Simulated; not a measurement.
# TlCl: levels and charges under dearer methods

A database entry relaxed whole under r2SCAN at zero pressure (Pm-3m, No. 221):

```yaml
crystal:
  lattice:
    - [3.83776, 0.00000, 0.00000]
    - [0.00000, 3.83776, 0.00000]
    - [0.00000, 0.00000, 3.83776]
  atoms:
    - { symbol: Tl, position: [0.00000, 0.00000, 0.00000] }
    - { symbol: Cl, position: [0.50000, 0.50000, 0.50000] }
```

Single points on this cell with plane-wave PAW DFT (r2SCAN 500 eV, hybrids 420 eV; fermi-dirac occupations of width 0.020 eV; no moments): r2SCAN on a 8×8×8 Γ-centred mesh; r2SCAN with spin-orbit coupling on a 8×8×8 Γ-centred mesh; HSE06 on a 6×6×6 Γ-centred mesh; PBE0 on a 6×6×6 Γ-centred mesh.

How do gap, pressure and charges move from level to level?

The runs give:

| level | gap (eV), or kind | pressure (GPa) | Bader charge of Tl (e) | Bader charge of Cl (e) |
| --- | --- | --- | --- | --- |
| r2SCAN | 2.51 | 0.0 | +0.73 | -0.73 |
| r2SCAN with spin-orbit coupling | 1.95 | -0.2 | +0.72 | -0.72 |
| HSE06 | 2.84 | 0.9 | +0.75 | -0.75 |
| PBE0 | 3.49 | 0.8 | +0.76 | -0.76 |

Under r2SCAN the gap is 2.51 eV, over mesh and band path. HSE06 moves it by +0.34 eV and PBE0 by +0.98 eV; PBE0 keeps its exact exchange at long range, which widens the gap over HSE06's by 0.64 eV on their common mesh. Spin-orbit coupling moves the r2SCAN gap by -0.56 eV, which the hybrid values lack.

Caveats: the relaxation kept the start's symmetry; HSE06 is read on its mesh and at the zone's corners, PBE0 on its mesh alone; hybrid pressures are good to a few tenths of a GPa; pressure is positive in compression.

Run times: 5 timed runs behind this (inputs of 2 atoms) needed 4.2 to 40 s of wall time each (median 15 s), on 2 threads of Intel Xeon 6975P-C (Granite Rapids). Launch command: `dft run input.yaml --threads 2 --pin off --max-ram 5632MiB --backend cpu --events-out ev --progress --plain --runs-dir out`. The hosts were shared with other jobs. The program was a development build.
